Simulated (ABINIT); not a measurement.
Runs of ABINIT 10.8.3 (patched build) on TePt. The structure is trigonal, space group R-3m (No. 166). Conventional cell: a = 3.963 Å, b = 3.963 Å, c = 19.983 Å, α = 90.00°, β = 90.00°, γ = 120.00°. Around Pt (site symmetry 3m) lie 3 Te at 2.59 Å and 3 Pt at 2.72 Å. Around Te (site symmetry 3m) lie 3 Pt at 2.59 Å. 

| U | gap on the mesh (eV) | pressure (GPa) | largest force (eV/Å) |
| --- | --- | --- | --- |
| Pt d U = 4 eV | none | 5.5 | 0.59 |
| Pt d U = 8 eV | none | 4.4 | 0.66 |
| Pt d U = 2 eV | none | (a) | 0.61 |
| Pt d U = 0 eV | none | 6.6 | (b) |
| Pt d U = 6 eV | none | 4.9 | 0.59 |

Alike in all rows: task single point; level PBE+U; potentials or basis JTH PAW PBE v2.0; no spin polarisation; cell as given; k mesh 8 × 8 × 8; cutoff (eV) 435; smearing fermi-dirac 0.05 eV.

Question: Estimate the missing entries.

Answer: (a) 6.0; (b) 0.64.

Caveats: U without spin polarisation on a metal has little footing; the U is typed as a test and isn't derived for this compound.

A k mesh can miss the band edges, and the runs leave out spin-orbit coupling on Pt, Te.

A gap of «none» marks a metal or a gap under the smearing width.

Run times: 5 timed runs behind this (PBE+U single point; inputs of 4 atoms) took 4.1 to 6.4 min of wall time each (median 4.4 min), on one thread of Arm Neoverse V1. Launch command: `abinit run.abi > log 2>&1`. The hosts were shared, so the times are rough.
